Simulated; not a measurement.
**BN: the effect of functional**

BN:

```
N B
1.0
     2.44724    0.00000    0.00000
    -1.22362    2.11937    0.00000
     0.00000    0.00000    6.50024
N B
2 2
Direct
  0.66667 0.33333 0.25000
  0.33333 0.66667 0.75000
  0.66667 0.33333 0.75000
  0.33333 0.66667 0.25000
```

The cell isn't the ideal one: volume scaled by 0.94.

Alike in all runs:

- Program: an electronic-structure code
- Task: single point
- Potentials or basis: all-electron LAPW, scalar-relativistic
- Basis error allowed: 0.002 eV/atom
- k mesh: 12 × 12 × 4
- Occupations: fermi-dirac, width 0.05 eV
- Spin: no spin polarisation

| functional | cutoff | gap on the mesh (eV) | pressure (GPa) |
| --- | --- | --- | --- |
| LDA | 504 eV (chosen from the basis error) | 4.15 | 13.9 |
| PBEsol | 501 eV (chosen from the basis error) | 4.24 | 19.4 |
| r2SCAN | 501 eV (chosen from the basis error) | ? | ? |

What does the run with functional r2SCAN give?

gap on the mesh 4.91 eV; pressure 18.6 GPa.

Caveats: this functional lacks dispersion, which binds the layers, so the pressure and a relaxed spacing across them are unreliable (some runs).

A k mesh can miss the band edges.

Wall-clock times with 4 atoms in the input: PBEsol single point, 8.5 s on 2 threads of Arm Neoverse V1; LDA single point, 8.9 s on 2 threads of Arm Neoverse V2; r2SCAN single point, 10 s on 2 threads of Arm Neoverse V2. The times give a sense of scale, and aren't a controlled comparison. The hosts were shared with other jobs. The program was a development build.
